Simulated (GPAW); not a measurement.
Runs of GPAW 26.7.0 on SrO. Symmetry: Fm-3m, No. 225, cubic system. The conventional cell has a = 5.133 Å, b = 5.133 Å, c = 5.133 Å, α = 90.00°, β = 90.00°, γ = 90.00°. Sr (site symmetry m-3m) has 6 O at 2.57 Å as nearest neighbours. O (site symmetry m-3m) has 6 Sr at 2.57 Å as nearest neighbours. 

| task | level | potentials or basis | spin | cell | k mesh | optimizer | fmax | max steps | convergence | band path | gap on the mesh (eV) | pressure (GPa) | relaxed volume (Å³/atom) |
| --- | --- | --- | --- | --- | --- | --- | --- | --- | --- | --- | --- | --- | --- |
| relaxation of cell and atoms | revPBE+D3(BJ) | the program's PAW data sets (release 1.2.1) made for this functional, pw | off | relaxed | 9 × 9 × 9 | FIRE | 0.05 eV/Å | 100 | density=1e-05 forces=0.0001 | - | 3.51 | 0.4 | 17.14 |
| relaxation of cell and atoms | revPBE+D4 | the program's PAW data sets (release 1.2.1) made for this functional, pw | off | relaxed | 9 × 9 × 9 | BFGS | 0.02 eV/Å | 40 | density=1e-05 forces=0.0001 | - | (a) | 0.1 | 17.48 |
| band structure | LDA | the program's PAW data sets (release 1.2.1) made for this functional, pw | off | as given | 9 × 9 × 9 | - | - | - | - | GXWKGLUWLK,UX | 3.26 | (b) | - |
| relaxation of cell and atoms | revPBE | the program's PAW data sets (release 1.2.1) made for this functional, pw | off | relaxed to 20 GPa | 9 × 9 × 9 | BFGS | 0.02 eV/Å | 100 | density=1e-05 forces=0.0001 | - | 3.43 | 19.9 | - |
| band structure | r2SCAN | GPAW PAW data sets (gpaw-data 1.2.1), pw | SOC, no magnetisation | as given | 7 × 7 × 7 | - | - | - | - | GXWKGLUWLK,UX | 3.91 | 2.1 | - |

Alike in all rows: cutoff (eV) 800; smearing fermi-dirac 0.05 eV.

**Question.** Estimate the missing entries.

**Answer.** (a) 3.52; (b) -3.2.

Caveats: the real-space grid changes only in steps as the cell moves (some runs); an odd mesh through Γ misses points on the zone boundary, where band edges often lie (some runs); spin-orbit coupling was added after a scalar SCF, so levels and gaps hold it while energy, forces, pressure and moments don't (some runs); this program's spin-orbit splittings come out too wide for heavy elements (some runs); the PAW data sets were made with another functional, which shifts forces and pressure a little (some runs); the mesh misses the band edges, which the band path finds closer together (some runs).

A k mesh can miss the band edges, and rows without SOC leave out spin-orbit coupling on Sr.

Runs at the PBE level aren't shown here.

Wall time of the runs with 2 atoms in the input: LDA band structure, 32 s; revPBE cell relaxation, 53 s; revPBE+D3(BJ) cell relaxation, 65 s; r2SCAN band structure, 79 s; revPBE+D4 cell relaxation, 1.9 min. They ran on one thread of Arm Neoverse V1 or Arm Neoverse V2. Each time covers all that its run computed. The hosts were shared with other jobs.
